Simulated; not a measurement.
YTe under strain

Theory: DFT r2SCAN, scalar-relativistic, plane waves, PAW. Settings: 500 eV cutoff, 12×12×8 k-mesh, Gaussian smearing of 0.10 eV, no spin polarisation.

Reference structure (relaxed):

```
Y Te
1.0
     3.08241    3.08241    0.00000
    -3.08241    3.08241    0.00000
     0.00000    0.00000    6.16482
Y Te
2 2
Direct
  0.00000 0.00000 0.00000
  0.50000 0.50000 0.50000
  0.50000 0.50000 0.00000
  0.00000 0.00000 0.50000
```

Deformation: biaxial strain in the a-b plane, with the length and tilt of c and the atoms relaxed, all within the symmetry that the strain leaves. Energies are extrapolated to zero smearing.

| strain (%) | ΔE (meV/atom) | a (Å) | b (Å) | c (Å) |
| --- | --- | --- | --- | --- |
| -3.0 | 32.8 | 4.228 | 4.228 | 6.204 |
| -1.5 | 7.7 | 4.294 | 4.294 | 6.186 |
| +0.0 | 0.0 | 4.359 | 4.359 | 6.165 |
| +1.5 | 6.9 | 4.425 | 4.425 | 6.145 |
| +3.0 | 25.7 | 4.490 | 4.490 | 6.123 |

Q: What stiffness (1/V) d²E/dε² at zero strain does a cubic fit over all points give?

A: A cubic fit gives (1/V) d²E/dε² = 356 GPa at zero strain (twice the biaxial modulus).

Q: How does the free axis c answer a small strain?

A: Between the innermost points its strain is -0.22 times the applied one.

Cost: 5 runs of about 24 core-minutes in all, on Arm Neoverse V1 (shared hosts).